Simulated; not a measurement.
## CuF2: the effect of functional

The system is CuF2.

```
CELL_PARAMETERS angstrom
-1.86640 1.86640 5.96693
1.86640 -1.86640 5.96693
1.86640 1.86640 -5.96693
ATOMIC_POSITIONS crystal
Cu 0.00000 0.00000 0.00000
F 0.00000 0.50000 0.50000
F 0.50000 0.00000 0.50000
```

The cell comes from a database or a generator and needn't be the stable form of this composition.

Alike in all runs:

```yaml
Program: an electronic-structure code
Task: band structure
Potentials_or_basis: all-electron LAPW, scalar-relativistic
Cutoff: 459 eV (chosen from the basis error)
Basis_error_allowed: 0.002 eV/atom
k_mesh: 10 × 10 × 10
Occupations: fermi-dirac, width 0.05 eV
Spin: no spin polarisation
```

```tsv
functional	pressure (GPa)
PBEsol	-1.2
LDA	?
r2SCAN	-1.2
```

**Question.** What does the run with functional LDA give?

**Answer.** Pressure -3.3 GPa.

Caveats: an odd number of electrons without spin polarisation forces a metal; a magnetic or distorted state may lie lower; the run has no spin polarisation.

Wall-clock times with 3 atoms in the input: LDA band structure, 49 s; PBEsol band structure, 50 s; r2SCAN band structure, 57 s. They ran on 2 threads of Arm Neoverse V2. The times give a sense of scale, and aren't a controlled comparison. The hosts were shared, so the times are rough. The program was a development build.
